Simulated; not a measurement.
# Ti3Sn (Pm-3m): equation of state

Aim: energy against volume of Ti3Sn in PBEsol, for its equilibrium volume and stiffness.

Everything below comes from runs of the program. Logs are shortened: lines on timing, memory, paths and dates and some standing lists are left out, and cuts for length are marked.

## (1) The structure

It takes space group Pm-3m (No. 221, cubic). The conventional cell has a = 4.157 Å, b = 4.157 Å, c = 4.157 Å, α = 90.00°, β = 90.00°, γ = 90.00°. Sn (site symmetry m-3m) has 12 Ti at 2.94 Å as nearest neighbours. Around Ti (site symmetry 4/mmm) lie 4 Sn at 2.94 Å and 8 Ti at 2.94 Å.

Measurements of this composition are mostly on another form, of space group No. 194.

## (2) Single point, PBEsol, 16.88 Å³/atom (volume scaled by 0.94)

input.yaml

```yaml
crystal:
  lattice:
    - [4.0720697956, 0.0, 0.0]
    - [0.0, 4.0720697956, 0.0]
    - [0.0, 0.0, 4.0720697956]
  atoms:
    - { symbol: Sn, position: [0.0, 0.0, 0.0] }
    - { symbol: Ti, position: [0.0, 0.5, 0.5] }
    - { symbol: Ti, position: [0.5, 0.0, 0.5] }
    - { symbol: Ti, position: [0.5, 0.5, 0.0] }
hamiltonian:
  xc: pbesol
  pseudopotentials: { kind: paw }
kpoints:
  mp_grid: { grid: [7, 7, 7] }
scf:
  occupations: { method: fermi_dirac, width: 0.05 }
output:
  forces: true
  stress: true
  eigenvalues: true
  write_density: true
  write_potential: true
  elf: true
  volumetric_format: npy
```

Potentials or basis: built-in PAW.

Run with:

```bash
> dft run input.yaml --threads 2 --pin off --max-ram 5632MiB --backend cpu --events-out ev --progress --plain --runs-dir out
```

What it wrote:

```text
Warning: RAYON_NUM_THREADS=2 ignored (pool sized by the plan → 2); use --threads N
Engine: dft, aarch64-unknown-linux-gnu
Pseudopotentials: kind: paw
Pseudopotential: Sn, paw, valence charge 14, recommended cutoff 420 eV (normal), Sn.paw
Pseudopotential: Ti, paw, valence charge 12, recommended cutoff 420 eV (normal), Ti.paw
Functional definition: PBEsol
  exchange = pbesol_x
  correlation = pbesol_c
Crystal: 4 atoms, lattice volume = 67.522 Å³
Basis set: ecut = 420 eV, 1357 PW (Γ), exchange–correlation on 60×60×60 points (8 copies of the dense FFT grid, shifted against one another)
Bands: 30, of which v1, the nominal top of the filled ones, is band 25 counted from 1 (24 counted from 0)
Symmetry: 48 space group operations
Space group: Pm-3m (ITA 221), of the structure as read, at distance tolerance 4.1e-5 Å
k-points: 20 of 343
Non-local potential: Sn, projectors of the file, l = 0: 2, l = 1: 2, l = 2: 2, l = 3: 2
Non-local potential: Ti, projectors of the file, l = 0: 3, l = 1: 2, l = 2: 3, l = 3: 1
PAW form: soft (Blöchl's): semilocal exchange-correlation on the pseudo side does not see the compensation charge
PAW frozen core: Sn, regenerated for the run's functional, and the local potential with it (the file was generated under x = pbe(κ = 0.804, μ = 0.2195149727645171), c = pbe(β = 0.06672455060314922))
PAW frozen core: Ti, regenerated for the run's functional, and the local potential with it (the file was generated under x = pbe(κ = 0.804, μ = 0.2195149727645171), c = pbe(β = 0.06672455060314922))
PAW one-centre angular grid: Sn, 590 points (default); XC on 64 Gauss nodes
PAW one-centre angular grid: Ti, 590 points (default); XC on 64 Gauss nodes
Initial density: superposition of atomic densities (neutral atoms: chi_scale 0, normalization atom), corrected by the library's trained network
Initial wavefunctions: pseudopotential atomic-orbital guess
Functional: x = pbesol(κ = 0.804, μ = 0.12345679012345678), c = pbesol(β = 0.046)
SCF iter   1: F=—  HF=-13372.741421 eV  |F-HF|=—  |Δ(HF+E_count)|=         —  Δρ=9.55e-3  dr2=6.74e-2  ethr=1.77e-3  ⟨swp⟩=5.5  Hψ=2518  notcnv=0
preconditioner: auto → Kerker (q_TF=auto, 2.595 Å⁻¹)  [metal: Δε(μ)=0.043 eV  Ē_g=10.995 eV  σ=0.050 eV  W_gap=0.20  n_scr=18 (ndim 8)  ℏωp=23.0 eV  f_vac=0.000  D(μ)=5.10/eV (n_scr^D=56)]
SCF iter   2: F=—  HF=-13372.725713 eV  |F-HF|=—  |Δ(HF+E_count)|=   1.57e-2  Δρ=3.57e-3  dr2=1.15e-2  ethr=1.35e-4  ⟨swp⟩=2.0  Hψ=946  notcnv=0
SCF iter   3: F=—  HF=-13372.722889 eV  |F-HF|=—  |Δ(HF+E_count)|=   2.82e-3  Δρ=7.18e-4  dr2=6.39e-4  ethr=2.31e-5  ⟨swp⟩=2.0  Hψ=845  notcnv=0
SCF iter   4: F=—  HF=-13372.722759 eV  |F-HF|=—  |Δ(HF+E_count)|=   1.30e-4  Δρ=1.41e-4  dr2=2.51e-5  ethr=1.28e-6  ⟨swp⟩=2.0  Hψ=770  notcnv=0
SCF iter   5: F=—  HF=-13372.722657 eV  |F-HF|=—  |Δ(HF+E_count)|=   1.02e-4  Δρ=2.29e-5  dr2=5.09e-7  ethr=5.02e-8  ⟨swp⟩=2.0  Hψ=742  notcnv=0
SCF iter   6: F=-13372.722657 eV  HF=-13372.722657 eV  |F-HF|=3.26e-8  |Δ(HF+E_count)|=   5.19e-8  Δρ=8.44e-6  dr2=2.95e-8  ethr=2.00e-10  ⟨swp⟩=10.5  Hψ=3929  notcnv=0
SCF 1 converged in 6 iterations: F = -13372.722657 eV  dr2 = 2.95e-8
SCF converged after 6 iterations
Free energy (F): -13372.722657 eV
Harris-Foulkes:  -13372.722657 eV  (|F-HF|=3.26e-8)
Internal energy: -13372.678034 eV  (E = F + TS)
E sigma→0 (E₀):  -13372.700345 eV
Entropy (-TS):   -0.044623 eV (-11.156 meV/atom)
Fermi energy:    14.994274 eV
--- Per-component energies (eV) ---
  E_band       = -431.764002
  E_kinetic    = 1013.883057
  E_local      = -2892.254745  (includes V_loc(G=0)·N_el)
  E_nonlocal   = 0.234240
  E_hartree    = 1392.973291
  E_xc         = -672.522023
  E_vxc        = -466.033794  (∫ρ·V_xc dr)
  E_paw        = -7137.178754  (= ΣΔE_a)
  E_vpaw       = -873.549042  (= ΣTr[D̂ρ^β])
  E_aug_tail   = 0.000334  (compensation charges beyond the density's cutoff)
  E_ewald      = -5078.516427
  E_core_change = 0.702993  (= ΣΔE_core)
  E_smearing   = -0.044623  (= −TS)
  E_closure    = 0.000000  (closes the sum)
  Σ components = -13372.722657   (vs F -13372.722657, Δ=0.00e0)
--- Forces (eV/Å), atoms counted from 1 ---
  atom   1  Sn    -0.00000000    -0.00000000     0.00000000
  atom   2  Ti     0.00000000     0.00000000     0.00000000
  atom   3  Ti     0.00000000    -0.00000000     0.00000000
  atom   4  Ti     0.00000000     0.00000000     0.00000000
  max |Σ_I F_I| component: 1.05e-28 eV/Å
--- Stress (GPa, compression-positive) ---
        3.945529       0.000000       0.000000
        0.000000       3.945529       0.000000
        0.000000       0.000000       3.945529
  P = ⅓ Tr σ = 3.9455 GPa (39.455 kbar)
--- Band table (eV; the first three rows and the last of 20) ---
  k-point 0: bands = ["-41.4578", "-41.3161", "-41.3161", "-18.0334", "-18.0334", "-18.0334", "-17.7968", "-17.7968", "-17.7968", "-17.4541", "-17.4541", "-17.4541", "-5.9911", "-5.9911", "-5.9875", "-5.9875", "-5.9875", "5.0671", "11.7871", "13.0513", "13.0513", "13.7508", "13.7508", "13.7508", "14.6440", "14.6440", "14.6440", "16.6061", "16.6061", "16.6061"]
  k-point 1: bands = ["-41.4515", "-41.3223", "-41.3160", "-18.0199", "-18.0199", "-18.0157", "-17.8020", "-17.8020", "-17.7995", "-17.4782", "-17.4635", "-17.4635", "-5.9883", "-5.9872", "-5.9847", "-5.9847", "-5.9845", "5.2507", "11.7719", "12.4736", "13.2332", "13.5057", "13.5057", "13.8179", "14.7556", "14.7556", "14.8573", "16.4827", "16.9036", "16.9036"]
  k-point 2: bands = ["-41.4347", "-41.3390", "-41.3158", "-17.9846", "-17.9846", "-17.9691", "-17.8180", "-17.8180", "-17.8056", "-17.5393", "-17.4853", "-17.4853", "-5.9865", "-5.9822", "-5.9783", "-5.9783", "-5.9697", "5.7536", "10.7301", "12.5277", "13.0980", "13.0980", "13.7257", "13.9922", "15.0198", "15.0198", "15.2098", "16.1851", "17.0904", "17.0904"]
  k-point 19: bands = ["-41.3669", "-41.3598", "-41.3598", "-18.0738", "-18.0670", "-18.0670", "-18.0181", "-17.6407", "-17.6407", "-17.6363", "-17.3964", "-17.3964", "-5.9952", "-5.9952", "-5.9950", "-5.9425", "-5.9425", "7.1539", "11.7244", "12.1808", "12.1808", "13.2548", "13.2548", "13.4386", "15.4222", "15.4406", "15.4406", "15.5962", "16.7230", "16.7230"]
```

rho_z.tsv:

```text
# z_ang	rho[e/angstrom^3]
# format = dft-planar-average/11
# lattice	4.072069796	0.000000000	0.000000000
# lattice	0.000000000	4.072069796	0.000000000
# lattice	0.000000000	0.000000000	4.072069796
# sites	4
# site	50	0.000000000	0.000000000	0.000000000
# site	22	0.000000000	2.036034898	2.036034898
# site	22	2.036034898	0.000000000	2.036034898
# site	22	2.036034898	2.036034898	0.000000000
0.000000	1.474027e0
0.135736	1.388599e0
0.271471	1.160822e0
0.407207	8.666047e-1
0.542943	5.952248e-1
0.678678	4.052088e-1
[... 22 lines left out ...]
3.800598	1.160822e0
3.936334	1.388599e0
```

Wall time 1.9 s (2 threads of Arm Neoverse V1, shared host); peak memory 0.36 GiB.

Results:

```
Free energy            : -13372.7227 eV
Pressure               : 3.9 GPa
Band gap on the k mesh : none (metal or under the smearing width)
```

Caveat: the PAW data sets come from PBE, with cores solved anew for the run's functional, which leaves a small shift of forces and pressure.

## (3) Single point, PBEsol, 17.24 Å³/atom (volume scaled by 0.96)

input.yaml, as its differences from that of step 2:

```diff
@@ -2,5 +2,5 @@
   lattice:
-    - [4.0720697956, 0.0, 0.0]
-    - [0.0, 4.0720697956, 0.0]
-    - [0.0, 0.0, 4.0720697956]
+    - [4.1007472883, 0.0, 0.0]
+    - [0.0, 4.1007472883, 0.0]
+    - [0.0, 0.0, 4.1007472883]
   atoms:
@@ -21,5 +21 @@
   eigenvalues: true
-  write_density: true
-  write_potential: true
-  elf: true
-  volumetric_format: npy
```

Potentials or basis: built-in PAW.

Run with:

```bash
> dft run input.yaml --threads 2 --pin off --max-ram 5632MiB --backend cpu --events-out ev --progress --plain --runs-dir out
```

Run time: 1.5 s. Hardware: 2 threads of Arm Neoverse V1, shared host; peak memory 0.36 GiB.

It converged, with:

- Free energy: -13372.7453 eV
- Pressure: 1.1 GPa
- Band gap on the k mesh: none (metal or under the smearing width)

Caveat: the PAW data sets come from PBE, with cores solved anew for the run's functional, which leaves a small shift of forces and pressure.

## (4) Single point, PBEsol, 17.60 Å³/atom (volume scaled by 0.98)

input.yaml, as its differences from that of step 3:

```diff
@@ -2,5 +2,5 @@
   lattice:
-    - [4.1007472883, 0.0, 0.0]
-    - [0.0, 4.1007472883, 0.0]
-    - [0.0, 0.0, 4.1007472883]
+    - [4.1290291978, 0.0, 0.0]
+    - [0.0, 4.1290291978, 0.0]
+    - [0.0, 0.0, 4.1290291978]
   atoms:
```

Run with:

```bash
> dft run input.yaml --threads 2 --pin off --max-ram 5632MiB --backend cpu --events-out ev --progress --plain --runs-dir out
```

It took 1.4 s on 2 threads of Arm Neoverse V1, shared host; peak memory 0.36 GiB.

The run converged. Its results:

```
Free energy            : -13372.7440 eV
Pressure               : -1.4 GPa
Band gap on the k mesh : none (metal or under the smearing width)
```

Caveat: the PAW data sets come from PBE, with cores solved anew for the run's functional, which leaves a small shift of forces and pressure.

## (5) Single point, PBEsol, 17.96 Å³/atom

input.yaml, as its differences from that of step 4:

```diff
@@ -2,5 +2,5 @@
   lattice:
-    - [4.1290291978, 0.0, 0.0]
-    - [0.0, 4.1290291978, 0.0]
-    - [0.0, 0.0, 4.1290291978]
+    - [4.15692889, 0.0, 0.0]
+    - [0.0, 4.15692889, 0.0]
+    - [0.0, 0.0, 4.15692889]
   atoms:
```

Run with:

```bash
> dft run input.yaml --threads 2 --pin off --max-ram 5632MiB --backend cpu --events-out ev --progress --plain --runs-dir out
```

It took 1.5 s on 2 threads of Arm Neoverse V1, shared host; peak memory 0.36 GiB.

Results (log left out):

| Item | Value |
| --- | --- |
| Free energy | -13372.7211 eV |
| Pressure | -3.7 GPa |
| Band gap on the k mesh | none (metal or under the smearing width) |

Caveat: the PAW data sets come from PBE, with cores solved anew for the run's functional, which leaves a small shift of forces and pressure.

## (6) Single point, PBEsol, 18.32 Å³/atom (volume scaled by 1.02)

input.yaml, as its differences from that of step 5:

```diff
@@ -2,5 +2,5 @@
   lattice:
-    - [4.15692889, 0.0, 0.0]
-    - [0.0, 4.15692889, 0.0]
-    - [0.0, 0.0, 4.15692889]
+    - [4.1844590227, 0.0, 0.0]
+    - [0.0, 4.1844590227, 0.0]
+    - [0.0, 0.0, 4.1844590227]
   atoms:
@@ -21 +21,5 @@
   eigenvalues: true
+  write_density: true
+  write_potential: true
+  elf: true
+  volumetric_format: npy
```

Potentials or basis: built-in PAW.

Run with:

```bash
> dft run input.yaml --threads 2 --pin off --max-ram 5632MiB --backend cpu --events-out ev --progress --plain --runs-dir out
```

Run time: 2 s. Hardware: 2 threads of Arm Neoverse V1, shared host; peak memory 0.36 GiB.

Results (log left out):

| Quantity | Value |
| --- | --- |
| Free energy | -13372.6788 eV |
| Pressure | -5.7 GPa |
| Band gap on the k mesh | none (metal or under the smearing width) |

Caveat: the PAW data sets come from PBE, with cores solved anew for the run's functional, which leaves a small shift of forces and pressure.

## (7) Single point, PBEsol, 18.68 Å³/atom (volume scaled by 1.04)

input.yaml, as its differences from that of step 6:

```diff
@@ -2,5 +2,5 @@
   lattice:
-    - [4.1844590227, 0.0, 0.0]
-    - [0.0, 4.1844590227, 0.0]
-    - [0.0, 0.0, 4.1844590227]
+    - [4.2116315959, 0.0, 0.0]
+    - [0.0, 4.2116315959, 0.0]
+    - [0.0, 0.0, 4.2116315959]
   atoms:
```

Run with:

```bash
> dft run input.yaml --threads 2 --pin off --max-ram 5632MiB --backend cpu --events-out ev --progress --plain --runs-dir out
```

Run time: 2.1 s. Hardware: 2 threads of Arm Neoverse V1, shared host; peak memory 0.37 GiB.

The run converged. Its results:

| Property | Result |
| --- | --- |
| Free energy | -13372.6189 eV |
| Pressure | -7.6 GPa |
| Band gap on the k mesh | none (metal or under the smearing width) |

Caveat: the PAW data sets come from PBE, with cores solved anew for the run's functional, which leaves a small shift of forces and pressure.

## (8) Single point, PBEsol, 19.04 Å³/atom (volume scaled by 1.06)

input.yaml, as its differences from that of step 7:

```diff
@@ -2,5 +2,5 @@
   lattice:
-    - [4.2116315959, 0.0, 0.0]
-    - [0.0, 4.2116315959, 0.0]
-    - [0.0, 0.0, 4.2116315959]
+    - [4.2384579981, 0.0, 0.0]
+    - [0.0, 4.2384579981, 0.0]
+    - [0.0, 0.0, 4.2384579981]
   atoms:
@@ -21,5 +21 @@
   eigenvalues: true
-  write_density: true
-  write_potential: true
-  elf: true
-  volumetric_format: npy
```

Potentials or basis: built-in PAW.

Run with:

```bash
> dft run input.yaml --threads 2 --pin off --max-ram 5632MiB --backend cpu --events-out ev --progress --plain --runs-dir out
```

What it wrote:

```text
Warning: RAYON_NUM_THREADS=2 ignored (pool sized by the plan → 2); use --threads N
Engine: dft, aarch64-unknown-linux-gnu
Pseudopotentials: kind: paw
Pseudopotential: Sn, paw, valence charge 14, recommended cutoff 420 eV (normal), Sn.paw
Pseudopotential: Ti, paw, valence charge 12, recommended cutoff 420 eV (normal), Ti.paw
Functional definition: PBEsol
  exchange = pbesol_x
  correlation = pbesol_c
Crystal: 4 atoms, lattice volume = 76.142 Å³
Basis set: ecut = 420 eV, 1503 PW (Γ), exchange–correlation on 60×60×60 points (8 copies of the dense FFT grid, shifted against one another)
Bands: 30, of which v1, the nominal top of the filled ones, is band 25 counted from 1 (24 counted from 0)
Symmetry: 48 space group operations
Space group: Pm-3m (ITA 221), of the structure as read, at distance tolerance 4.2e-5 Å
k-points: 20 of 343
Non-local potential: Sn, projectors of the file, l = 0: 2, l = 1: 2, l = 2: 2, l = 3: 2
Non-local potential: Ti, projectors of the file, l = 0: 3, l = 1: 2, l = 2: 3, l = 3: 1
PAW form: soft (Blöchl's): semilocal exchange-correlation on the pseudo side does not see the compensation charge
PAW frozen core: Sn, regenerated for the run's functional, and the local potential with it (the file was generated under x = pbe(κ = 0.804, μ = 0.2195149727645171), c = pbe(β = 0.06672455060314922))
[... 26 lines left out ...]
  E_nonlocal   = -0.297634
  E_hartree    = 1488.464358
  E_xc         = -667.817497
  E_vxc        = -459.787653  (∫ρ·V_xc dr)
  E_paw        = -7135.970689  (= ΣΔE_a)
  E_vpaw       = -871.579217  (= ΣTr[D̂ρ^β])
  E_aug_tail   = 0.000348  (compensation charges beyond the density's cutoff)
  E_ewald      = -4879.150237
  E_core_change = 0.702993  (= ΣΔE_core)
  E_smearing   = -0.043854  (= −TS)
  E_closure    = 0.000000  (closes the sum)
  Σ components = -13372.543147   (vs F -13372.543147, Δ=0.00e0)
--- Forces (eV/Å), atoms counted from 1 ---
  atom   1  Sn    -0.00000000     0.00000000     0.00000000
  atom   2  Ti     0.00000000     0.00000000     0.00000000
  atom   3  Ti     0.00000000    -0.00000000     0.00000000
  atom   4  Ti     0.00000000     0.00000000     0.00000000
  max |Σ_I F_I| component: 1.23e-28 eV/Å
--- Stress (GPa, compression-positive) ---
       -9.269775       0.000000       0.000000
        0.000000      -9.269775      -0.000000
        0.000000      -0.000000      -9.269775
  P = ⅓ Tr σ = -9.2698 GPa (-92.698 kbar)
--- Band table (eV; the first three rows and the last of 20) ---
  k-point 0: bands = ["-43.6832", "-43.5975", "-43.5975", "-20.1804", "-20.1804", "-20.1804", "-20.0406", "-20.0406", "-20.0406", "-19.7471", "-19.7471", "-19.7471", "-7.8933", "-7.8933", "-7.8926", "-7.8926", "-7.8926", "3.6574", "10.1350", "11.3221", "11.3221", "11.9738", "11.9738", "11.9738", "12.5470", "12.5470", "12.5470", "14.3998", "14.3998", "14.3998"]
  k-point 1: bands = ["-43.6794", "-43.6012", "-43.5975", "-20.1719", "-20.1719", "-20.1696", "-20.0439", "-20.0439", "-20.0421", "-19.7613", "-19.7529", "-19.7529", "-7.8924", "-7.8919", "-7.8913", "-7.8913", "-7.8893", "3.8168", "10.0380", "10.7725", "11.4827", "11.7015", "11.7015", "12.0346", "12.7253", "12.7253", "12.8187", "14.2981", "14.6401", "14.6401"]
  k-point 2: bands = ["-43.6692", "-43.6113", "-43.5974", "-20.1496", "-20.1496", "-20.1422", "-20.0537", "-20.0537", "-20.0453", "-19.7966", "-19.7663", "-19.7663", "-7.8920", "-7.8888", "-7.8884", "-7.8884", "-7.8802", "4.2502", "8.9838", "10.8554", "11.3171", "11.3171", "11.9170", "12.1930", "13.0053", "13.0053", "13.1892", "14.0498", "14.8057", "14.8057"]
  k-point 19: bands = ["-43.6283", "-43.6241", "-43.6241", "-20.2208", "-20.2176", "-20.2176", "-20.1093", "-19.9348", "-19.9348", "-19.9322", "-19.6923", "-19.6923", "-7.8984", "-7.8984", "-7.8983", "-7.8634", "-7.8634", "5.5716", "9.9403", "10.3479", "10.3479", "11.3915", "11.3915", "11.5694", "13.2408", "13.4249", "13.4249", "13.5560", "14.5273", "14.5273"]
```

Run time: 1.6 s. Hardware: 2 threads of Arm Neoverse V1, shared host; peak memory 0.36 GiB.

What came out:

* Free energy: -13372.5431 eV
* Pressure: -9.3 GPa
* Band gap on the k mesh: none (metal or under the smearing width)

Caveat: the PAW data sets come from PBE, with cores solved anew for the run's functional, which leaves a small shift of forces and pressure.

## (9) Equation of state, PBEsol

Potentials or basis: built-in PAW.

This step only gathers the single runs of the series.

What came out:

```
Equilibrium volume                      : 17.40 Å³/atom
Bulk modulus                            : 123 GPa
Pressure derivative of the bulk modulus : 4.0
```

Energy against volume, from the lowest point:
| volume (Å³/atom) | energy (meV/atom) |
| --- | --- |
| 16.881 | 5.65 |
| 17.240 | 0.00 |
| 17.599 | 0.32 |
| 17.958 | 6.03 |
| 18.317 | 16.61 |
| 18.676 | 31.59 |
| 19.035 | 50.53 |
